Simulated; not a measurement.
**ZrSiRu: densities and their differences**

Aim: see in ZrSiRu how the density differs from that of free atoms, which states sit where and how the density follows a moved atom. The geometry is as listed and is not relaxed.

Computed with an electronic-structure code (DFT PBE, scalar-relativistic, plane waves, PAW, unless a step's input says otherwise).

## 1. The starting structure

It takes space group P-62m (No. 189, hexagonal). Conventional cell: a = 6.684 Å, b = 6.684 Å, c = 3.672 Å, α = 90.00°, β = 90.00°, γ = 120.00°. Around Zr (site symmetry m2m) lie 5 Si at 2.72 to 2.81 Å and 6 Ru at 2.88 to 3.06 Å. Si (site symmetry -62m) has 6 Ru at 2.47 Å and 3 Zr at 2.81 Å as nearest neighbours. Si (site symmetry -6) is surrounded by 3 Ru at 2.56 Å and 6 Zr at 2.72 Å. Ru (site symmetry m2m) has 4 Si at 2.47 to 2.56 Å as nearest neighbours.

Coordinates:

```xyz
9
Lattice="6.6838 0.0000 0.0000 -3.3419 5.7883 0.0000 0.0000 0.0000 3.6717" Properties=species:S:1:pos:R:3 pbc="T T T"
Zr    3.8766    0.0000    1.8358
Zr    1.4036    2.4311    1.8358
Zr   -1.9383    3.3572    1.8358
Si    0.0000    0.0000    1.8358
Si    0.0000    3.8589    0.0000
Si    3.3419    1.9294    0.0000
Ru    1.6576    0.0000    0.0000
Ru    2.5131    4.3528    0.0000
Ru   -0.8288    1.4355    0.0000
```

The structure comes from the Crystallography Open Database.

## 2. Ground state at the listed geometry

File input.yaml:

```yaml
crystal:
  lattice:
    - [6.6838, 0.0, 0.0]
    - [-3.3419, 5.7883405938, 0.0]
    - [0.0, 0.0, 3.6717]
  atoms:
    - { symbol: Zr, position: [0.58, 0.0, 0.5] }
    - { symbol: Zr, position: [0.42, 0.42, 0.5] }
    - { symbol: Zr, position: [0.0, 0.58, 0.5] }
    - { symbol: Si, position: [0.0, 0.0, 0.5] }
    - { symbol: Si, position: [0.3333333333, 0.6666666667, 0.0] }
    - { symbol: Si, position: [0.6666666667, 0.3333333333, 0.0] }
    - { symbol: Ru, position: [0.248, 0.0, 0.0] }
    - { symbol: Ru, position: [0.752, 0.752, 0.0] }
    - { symbol: Ru, position: [0.0, 0.248, 0.0] }
basis:
  ecutwfc: 420
  fft_grid_basis: typed
kpoints:
  mp_grid: { grid: [6, 6, 10] }
hamiltonian:
  xc: pbe
  pseudopotentials: { kind: paw }
scf:
  occupations: { method: gaussian, width: 0.05 }
output:
  forces: true
  stress: true
  eigenvalues: true
  bader: true
  write_density: true
  volumetric_format: npy
  elf: true
```

Launch:

```console
dft run input.yaml --threads 2 --pin off --max-ram 4096MiB --backend cpu --events-out ev --progress --plain --runs-dir out
```

The program printed, shortened:

```text
Warning: RAYON_NUM_THREADS=2 ignored (pool sized by the plan → 2); use --threads N
[...]
Pseudopotentials: kind: paw
Pseudopotential: Zr, paw, valence charge 12, recommended cutoff 420 eV (normal), Zr.paw
Pseudopotential: Si, paw, valence charge 4, recommended cutoff 420 eV (normal), Si.paw
Pseudopotential: Ru, paw, valence charge 16, recommended cutoff 420 eV (normal), Ru.paw
Functional definition: PBE
[...]
Crystal: 9 atoms, lattice volume = 142.051 Å³
Basis set: ecut = 420 eV, 2809 PW (Γ), exchange–correlation on 90×90×50 points (8 copies of the dense FFT grid, shifted against one another)
Bands: 58, of which v1, the nominal top of the filled ones, is band 48 counted from 1 (47 counted from 0)
Symmetry: 12 space group operations
Space group: P-62m (ITA 189), of the structure as read, at distance tolerance 5.2e-5 Å
k-points: 42 of 360 (time reversal used)
[...]
SCF iter   1: F=—  HF=-32103.386468 eV  |F-HF|=—  |Δ(HF+E_count)|=         —  Δρ=7.38e-3  dr2=9.47e-2  ethr=1.77e-3  ⟨swp⟩=6.2  Hψ=8286  notcnv=0  defer=10
[...]
SCF iter   6: F=-32103.375397 eV  HF=-32103.375397 eV  |F-HF|=2.43e-8  |Δ(HF+E_count)|=   1.95e-7  Δρ=7.45e-6  dr2=6.30e-8  ethr=1.04e-10  ⟨swp⟩=7.9  Hψ=11273  notcnv=0
[...]
SCF converged after 6 iterations
Free energy (F): -32103.375397 eV
[...]
E sigma→0 (E₀):  -32103.370222 eV
Entropy (-TS):   -0.010350 eV (-1.150 meV/atom)
Fermi energy:    16.792069 eV
[...]
--- Forces (eV/Å), atoms counted from 1 ---
  atom   1  Zr     0.36643954     0.00000000    -0.00000000
  atom   2  Zr    -0.18321977    -0.31734595     0.00000000
  atom   3  Zr    -0.18321977     0.31734595     0.00000000
  atom   4  Si     0.00000000     0.00000000    -0.00000000
  atom   5  Si    -0.00000000     0.00000000     0.00000000
  atom   6  Si     0.00000000    -0.00000000    -0.00000000
  atom   7  Ru    -0.45336670    -0.00000000     0.00000000
  atom   8  Ru     0.22668335     0.39262708    -0.00000000
[...]
--- Stress (GPa, compression-positive) ---
        2.186905      -0.000000      -0.000000
       -0.000000       2.186905       0.000000
       -0.000000       0.000000       4.805485
  P = ⅓ Tr σ = 3.0598 GPa (30.598 kbar)
--- Band table (eV; the first three rows and the last of 42) ---
[...]
--- Bader charges: 9 sites ---
  site symbol  charge [e]  shift [e]
     0     Zr      1.5111     0.0001
     1     Zr      1.5111     0.0001
     2     Zr      1.5111     0.0001
     3     Si      0.0735     0.0035
     4     Si     -0.9397     0.0017
     5     Si     -0.9398     0.0017
     6     Ru     -0.9091     0.0002
     7     Ru     -0.9092     0.0002
     8     Ru     -0.9091     0.0002
  estimated error of the sums over rays = 1.0e-3 e
```

It took 94 s on 2 threads of Arm Neoverse N1, shared host; peak memory 0.56 GiB.

## 3. Density, ELF and deformation density

Density in a lattice plane of the grid's cell (edges 6.68 and 3.67 Å, at 0.000 of the third edge), which holds Zr and Si and Ru.

Ten even steps from ' ' (0.05 e/Å³) to '@' (10.12 e/Å³):
```
      ..--##%%**--..                            
        ..::::..                                
                          ......                
                        ::--==--::              
                      ..----::----..            
                        ::--==--::              
                          ......                
        ..::::..                                
      ..--##%%**--..                            
      ..++@@@@%%++..                            
```
Columns run along the first of these edges and rows up along the second, over one cell in 24 and 10 even steps from the bottom left corner. Atoms in the plane (fractional): Zr at (0.58, 0.50), Si at (0.00, 0.50), Ru at (0.25, 0.00).

ELF in the same plane.

Values, 6 rows by 12 columns:
```
0.48 0.31 0.49 0.62 0.48 0.33 0.20 0.09 0.13 0.35 0.41 0.43
0.40 0.62 0.42 0.23 0.30 0.18 0.68 0.78 0.66 0.16 0.57 0.63
0.52 0.35 0.60 0.34 0.25 0.16 0.79 0.00 0.80 0.11 0.54 0.32
0.40 0.62 0.42 0.23 0.30 0.18 0.68 0.78 0.66 0.16 0.57 0.63
0.48 0.31 0.49 0.62 0.48 0.33 0.20 0.09 0.13 0.35 0.41 0.43
0.28 0.20 0.70 0.14 0.69 0.27 0.43 0.22 0.30 0.39 0.36 0.29
```
Columns run along the first of these edges and rows up along the second, over one cell in 12 and 6 even steps from the bottom left corner. Atoms in the plane (fractional): Zr at (0.58, 0.50), Si at (0.00, 0.50), Ru at (0.25, 0.00).

Both are smooth fields of the valence electrons: close to the nuclei they are not physical.

Outside the cores ELF peaks at 0.76 beside Si, off the lines to its neighbours, 0.9 Å from Si; 0.68 in the shell around Si, 0.9 Å from Si.

The reference for the deformation density is the superposition of neutral spherical atoms (taken from a run stopped after its first cycle, not shown).

Deformation density: the crystal less neutral atoms. These are valence pseudo-densities (PAW): inside the atomic spheres they are not the true ones.

Deformation density in a lattice plane of the grid's cell (edges 6.68 and 3.67 Å, at 0.000 of the third edge), which holds Zr and Si and Ru.

Ten even steps from ' ' (-199.34 × 10⁻³ e/Å³) to '@' (56.41 × 10⁻³ e/Å³):
```
@@@@%%**##%%******##@@@@%%##****##%%@@@@@@@@@@@@
@@@@@@@@%%++--++##@@@@@@##++==++**%%%%@@@@@@@@@@
**##%%@@@@%%####%%@@@@%%##++--++####%%%%@@@@%%##
++++**##%%%%%%%%%%##****####**%%%%****##%%##**++
**++++**%%%%%%%%##**++==**==  ++++==++####**==++
++++**##%%%%%%%%%%##****####**%%%%****##%%##**++
**##%%@@@@%%####%%@@@@%%##++--++####%%%%@@@@%%##
@@@@@@@@%%++--++##@@@@@@##++==++**%%%%@@@@@@@@@@
@@@@%%**##%%******##@@@@%%##****##%%@@@@@@@@@@@@
@@%%##==**++..--==++%%@@%%########%%@@@@@@@@@@@@
```
Columns run along the first of these edges and rows up along the second, over one cell in 24 and 10 even steps from the bottom left corner. Atoms in the plane (fractional): Zr at (0.58, 0.50), Si at (0.00, 0.50), Ru at (0.25, 0.00).

Where does charge go when the atoms form this crystal?

Ru–Si (2.47 Å): Δρ is +0.06 e/Å³ at the midpoint. Si–Zr (2.72 Å): Δρ is +0.009 e/Å³ at the midpoint, with little build-up between the atoms. Ru–Zr (2.88 Å): Δρ is +0.05 e/Å³ at the midpoint. Outside the cores the largest gain is 0.06 e/Å³, 1.2 Å from a Si nucleus, and the largest loss 0.09 e/Å³, at the edge of the Ru core regions. In all about 0.24 e an atom is rearranged against the free atoms. Bader charges: Zr +1.51, Si −0.94 to +0.07 and Ru −0.91 e.

## 4. Densities by energy window

The windows are set from the levels of the base run, in eV from its Fermi level.

input.yaml, as its differences from that of step 2:

```diff
@@ -25,9 +25,28 @@
   occupations: { method: gaussian, width: 0.05 }
+  n_extra_bands: 9
 output:
   forces: true
-  stress: true
+  stress: false
   eigenvalues: true
-  bader: true
-  write_density: true
+  bader: false
+  write_density: false
   volumetric_format: npy
-  elf: true
+  band_densities:
+    - { e_range: [-0.25, 0.25] }
+    - { e_range: [-1.2, 0.0] }
+    - { e_range: [0.0, 1.2] }
+    - { e_range: [-5.93, -3.94] }
+    - { e_range: [-3.94, -1.97] }
+    - { e_range: [-10.3, -7.68] }
+    - { e_range: [-27.12, -26.69] }
+  dos:
+    e_range: [-30, 8]
+    de: 0.02
+    method: { smearing: { sigma: 0.03, scheme: gaussian } }
+    projected: { site_lists: { Ru: [Ru], Si: [Si], Zr: [Zr] } }
+checkpoint:
+  read: start.run
+  write: ck
+  compress: false
+  write_wavefunctions: false
+  write_every: 100000
```

Launch:

```console
dft run input.yaml --threads 2 --pin off --max-ram 4096MiB --backend cpu --events-out ev --progress --plain --runs-dir out
```

The program printed, shortened:

```text
Warning: RAYON_NUM_THREADS=2 ignored (pool sized by the plan → 2); use --threads N
scf.n_extra_bands = 9 over 48 filled bands (N_el = 96.0): the run solves 57 bands
[...]
Pseudopotentials: kind: paw
Pseudopotential: Zr, paw, valence charge 12, recommended cutoff 420 eV (normal), Zr.paw
Pseudopotential: Si, paw, valence charge 4, recommended cutoff 420 eV (normal), Si.paw
Pseudopotential: Ru, paw, valence charge 16, recommended cutoff 420 eV (normal), Ru.paw
Functional definition: PBE
[...]
Crystal: 9 atoms, lattice volume = 142.051 Å³
Basis set: ecut = 420 eV, 2809 PW (Γ), exchange–correlation on 90×90×50 points (8 copies of the dense FFT grid, shifted against one another)
Bands: 57, of which v1, the nominal top of the filled ones, is band 48 counted from 1 (47 counted from 0)
Symmetry: 12 space group operations
Space group: P-62m (ITA 189), of the structure as read, at distance tolerance 5.2e-5 Å
[...]
  atom   4  Si     0.00000000     0.00000000    -0.00000000
  atom   5  Si    -0.00000000     0.00000000     0.00000000
  atom   6  Si     0.00000000    -0.00000000    -0.00000000
  atom   7  Ru    -0.45338715    -0.00000000     0.00000000
  atom   8  Ru     0.22669357     0.39264479    -0.00000000
[...]
--- Band table (eV; the first three rows and the last of 42) ---
[...]
--- Band densities, each state counted as filled ---
  window                                       electrons  max residual (eV)  cut levels
  e_range: [-0.25, 0.25]                        2.322222             1.1e-4           0
  e_range: [-1.2, 0]                            5.627778             1.9e-6           0
  e_range: [0, 1.2]                             7.494444             2.0e-6           0
  e_range: [-5.93, -3.94]                       9.594444             1.3e-6           0
  e_range: [-3.94, -1.97]                      18.505556             1.6e-6           0
  e_range: [-10.3, -7.68]                       6.000000             1.1e-6           0
  e_range: [-27.12, -26.69]                    18.000000             2.4e-6           0
```

Run time: 61 s. Hardware: 2 threads of Arm Neoverse N1, shared host; peak memory 0.62 GiB.

| window (eV from the Fermi level) | what it holds | electrons a cell | main Löwdin character |
| --- | --- | --- | --- |
| −27.12 to −26.69 eV | a separate group of bands (semicore or deep states) | 18.00 | Zr 4p (over 95 %) |
| −10.3 to −7.7 eV | a separate group of bands | 6.00 | Si 3s (55 %), Zr 4d (10 %) and Ru 4d (10 %) |
| −5.9 to −3.9 eV | the lower third of the occupied valence band | 9.59 | Ru 4d (40 %), Si 3p (30 %) and Zr 4d (15 %) |
| −3.9 to −2.0 eV | the middle third of the occupied valence band | 18.51 | Ru 4d (55 %), Zr 4d (20 %) and Si 3p (20 %) |
| −1.2 to 0.0 eV | the filled states just under the Fermi level | 5.63 | Ru 4d (55 %), Zr 4d (25 %) and Si 3p (15 %) |
| −0.25 to +0.25 eV | the states at the Fermi level | 2.32 | Ru 4d (45 %), Zr 4d (35 %) and Si 3p (15 %) |
| 0.0 to +1.2 eV | the empty states just over the Fermi level | 7.49 | Zr 4d (45 %), Ru 4d (40 %) and Si 3p (10 %) |

Density of the states at the Fermi level, scaled to one electron a cell, in a lattice plane of the grid's cell (edges 6.68 and 3.67 Å, at 0.000 of the third edge), which holds Zr and Si and Ru.

Ten even steps from ' ' (0.53 × 10⁻³ per Å³) to '@' (146.24 × 10⁻³ per Å³):
```
        ..==@@==..                              
        ..--++--..                              
          ......                                
                                                
                                                
                                                
          ......                                
        ..--++--..                              
        ..==@@==..                              
      ..--==++::::..                            
```
Columns run along the first of these edges and rows up along the second, over one cell in 24 and 10 even steps from the bottom left corner. Atoms in the plane (fractional): Zr at (0.58, 0.50), Si at (0.00, 0.50), Ru at (0.25, 0.00).

Projected on a minimal set of atomic orbitals (Löwdin), they are Ru 4d (45 %), Zr 4d (35 %) and Si 3p (15 %). In space (atomic cells sized by Bader volumes) the density divides as Ru about 55 %, Zr about 30 % and Si about 20 %. 

## 5. Moving Si5 by 0.15 Å

The shift is (0.000, 0.000, 0.150) Å; all periodic copies of the atom move with it.

input.yaml, as its differences from that of step 2:

```diff
@@ -10,3 +10,3 @@
     - { symbol: Si, position: [0.0, 0.0, 0.5] }
-    - { symbol: Si, position: [0.3333333333, 0.6666666667, 0.0] }
+    - { symbol: Si, position: [0.3333333333, 0.6666666667, 0.0408530109] }
     - { symbol: Si, position: [0.6666666667, 0.3333333333, 0.0] }
@@ -32,2 +32 @@
   volumetric_format: npy
-  elf: true
```

Launch:

```console
dft run input.yaml --threads 2 --pin off --max-ram 4096MiB --backend cpu --events-out ev --progress --plain --runs-dir out
```

The program printed, shortened:

```text
Warning: RAYON_NUM_THREADS=2 ignored (pool sized by the plan → 2); use --threads N
[...]
Pseudopotentials: kind: paw
Pseudopotential: Zr, paw, valence charge 12, recommended cutoff 420 eV (normal), Zr.paw
Pseudopotential: Si, paw, valence charge 4, recommended cutoff 420 eV (normal), Si.paw
Pseudopotential: Ru, paw, valence charge 16, recommended cutoff 420 eV (normal), Ru.paw
Functional definition: PBE
[...]
Crystal: 9 atoms, lattice volume = 142.051 Å³
Basis set: ecut = 420 eV, 2809 PW (Γ), exchange–correlation on 90×90×50 points (8 copies of the dense FFT grid, shifted against one another)
Bands: 58, of which v1, the nominal top of the filled ones, is band 48 counted from 1 (47 counted from 0)
Symmetry: 3 space group operations
Space group: P3 (ITA 143), of the structure as read, at distance tolerance 5.2e-5 Å
k-points: 72 of 360 (time reversal used)
[...]
  atom   3  Zr    -0.32278221     0.28671359     0.55954602
  atom   4  Si    -0.00000000     0.00000000    -0.01214309
  atom   5  Si    -0.00000000     0.00000000    -1.73033540
  atom   6  Si    -0.00000000     0.00000000    -0.02046908
  atom   7  Ru    -0.44059821    -0.01583255     0.02810666
  atom   8  Ru     0.20658772     0.38948551     0.02810666
[...]
--- Stress (GPa, compression-positive) ---
        2.569760       0.000000       0.000000
       -0.000000       2.569760       0.000000
        0.000000       0.000000       4.943078
  P = ⅓ Tr σ = 3.3609 GPa (33.609 kbar)
--- Band table (eV; the first three rows and the last of 72) ---
[...]
--- Bader charges: 9 sites ---
  site symbol  charge [e]  shift [e]
     0     Zr      1.5078     0.0004
     1     Zr      1.5078     0.0004
     2     Zr      1.5078     0.0004
     3     Si      0.0739     0.0037
     4     Si     -0.9334     0.0025
     5     Si     -0.9384     0.0017
     6     Ru     -0.9085     0.0002
     7     Ru     -0.9084     0.0002
     8     Ru     -0.9085     0.0002
  estimated error of the sums over rays = 9.8e-4 e
```

It took 1.9 min on 2 threads of Arm Neoverse N1, shared host; peak memory 0.67 GiB.

Change of the density less the rigid motion of the neutral atom's own density.

About 0.11 e is rearranged in the cell. The largest gain outside the cores, 0.02 e/Å³, lies 1.3 Å from a Zr nucleus, and the largest loss, 0.02 e/Å³, 1.3 Å from a Zr nucleus.

The force on it changes by 1.73 eV/Å along the move, against it: a stiffness of about 12 eV/Å² for this sublattice shift.

## 6. What came out

```
                          quantity                                        value
                   gap on the mesh                                 none (metal)
                          pressure                                      3.1 GPa
                     Bader charges      Zr +1.51, Si -0.94 to +0.07, Ru -0.91 e
     the states at the Fermi level  Ru 4d (45 %), Zr 4d (35 %) and Si 3p (15 %)
stiffness against the shift of Si5                                   11.5 eV/Å²
```

**Reading.** Ru–Si (2.47 Å): Δρ is +0.06 e/Å³ at the midpoint. Si–Zr (2.72 Å): Δρ is +0.009 e/Å³ at the midpoint, with little build-up between the atoms.
